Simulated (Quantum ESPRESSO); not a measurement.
## MnRh under changes of volume

One of the cells (13.746 Å³/atom); the others are scaled copies at fixed shape and fractional positions:

```
CELL_PARAMETERS angstrom
2.77893 0.00000 0.00000
0.00000 2.77893 0.00000
0.00000 0.00000 3.56000
ATOMIC_POSITIONS crystal
Rh 0.50000 0.50000 0.50000
Mn 0.00000 0.00000 0.00000
```

| Property | Result |
| --- | --- |
| Program | Quantum ESPRESSO 7.5 |
| Functional | PBE |
| Potentials or basis | SSSP 1.3 efficiency PBE |
| Cutoff | 884 eV |
| Density cutoff | 10612 eV |
| k mesh | 10 × 10 × 8 |
| Occupations | fermi-dirac, width 0.05 eV |
| Spin | collinear spin, ferromagnetic start |
| Starting moments | [0.6, 4.0] μB |

| volume (Å³/atom) | energy over the lowest point (meV/atom) | pressure (GPa) | moment (μB per cell) |
| --- | --- | --- | --- |
| 12.921 | ? | ? | ? |
| 13.196 | 14.17 | 7.6 | 3.22 |
| 13.471 | 3.95 | 3.9 | 3.32 |
| 13.746 | 0.00 | 0.6 | 3.42 |
| 14.021 | 1.50 | -2.3 | 3.53 |
| 14.296 | 7.23 | -4.7 | 3.64 |
| 14.571 | 16.61 | -6.9 | 3.74 |

Problem. What does the run at 12.921 Å³/atom give?

Solution. Energy over the lowest point 31.29 meV/atom; pressure 11.7 GPa; moment 3.11 μB per cell.

Worked out: A Birch-Murnaghan fit of order 3 (a polynomial in V^(-2/3)) to the other rows has its minimum at 13.80 Å³/atom with B0 = V·E''(V) = 149 GPa (rough, since the energies scatter) at fixed shape and positions, which overstates the stiffness. It gives 32.04 meV/atom at 12.921 Å³/atom, against the run's 31.29, and -dE/dV = 12.9 GPa, against 11.7. A straight line through the other rows of the moment, of slope 0.381 μB per Å³/atom, extrapolates to 3.11 μB, against the run's 3.11.

Energies are extrapolated to zero smearing.

Cost: 7 timed runs behind this (PBE single point; inputs of 2 atoms) took 95 s to 1.7 min of wall time each (median 1.7 min), on 2 MPI ranks of Arm Neoverse V1. Launch command: `OMP_NUM_THREADS=1 mpirun -n 2 pw.x -nk 2 -in pw.in > pw.out`. The hosts were shared with other jobs.
